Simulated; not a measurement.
VO2F: field gradients at two levels of theory

Cell: a Materials Project structure (computed, not necessarily an observed phase), taken as it stands.

Space group P2_1/c (No. 14); a = 7.1010, b = 5.3230, c = 5.7450 Å, β = 99.13°.

```
site  Wyckoff  site symmetry       x       y       z
   V       4e              1  0.3231  0.6041  0.7538
  O5       4e              1  0.7810  0.1369  0.0277
  O9       4e              1  0.4982  0.8792  0.7424
   F       4e              1  0.1616  0.0904  0.3792
```

One atom of each set is listed.

First run. The numbers come from a DFT calculation (PBE, plane waves and PAW, scalar-relativistic, 420 eV cutoff, Γ-centred 3×4×4 k-points, Fermi–Dirac smearing 0.02 eV).

```tsv
site	V_zz (10²¹ V/m²)	η
V	3.70	0.43
O5	2.69	0.71
O9	4.63	0.60
F	8.43	0.17
```

Second run. The same atoms and settings, except that the functional is r2SCAN and the cutoff is 500 eV.

Problem. What does the second run give?

Solution. 

```
site  V_zz     η  change of V_zz
   V  3.75  0.43           +0.05
  O5  2.86  0.82           +0.17
  O9  5.03  0.52           +0.40
   F  8.97  0.19           +0.54
```

The largest change of V_zz is on F, from 8.43 to 8.97. In per cent, |V_zz| changes by +1 on V, +6 to +9 on O, +6 on F (all sites that start above 0.5).

For the first run: At this cell the principal stresses reach 5 GPa in size with PBE, which can matter for small gradients. The largest force is 1.2 eV/Å, so the atoms aren't at the calculated equilibrium and relaxing them would move these values.
For the second run: At this cell the r2SCAN pressure is -9 GPa, so with r2SCAN the cell would shrink if it were relaxed. The entry's cell may itself be off. The largest force is 1.6 eV/Å, so the atoms aren't at the calculated equilibrium and relaxing them would move these values.

Of two timed runs behind this (inputs of 16 atoms), the shorter took 11 s of wall time and the longer 29 s, on one thread of AMD EPYC 9R45 (Zen 5). Launch command: `dft run input.yaml --threads 1 --pin off --max-ram 2560MiB --backend cpu --events-out ev --progress --plain --runs-dir out`. The hosts were shared, and the program was a development build.
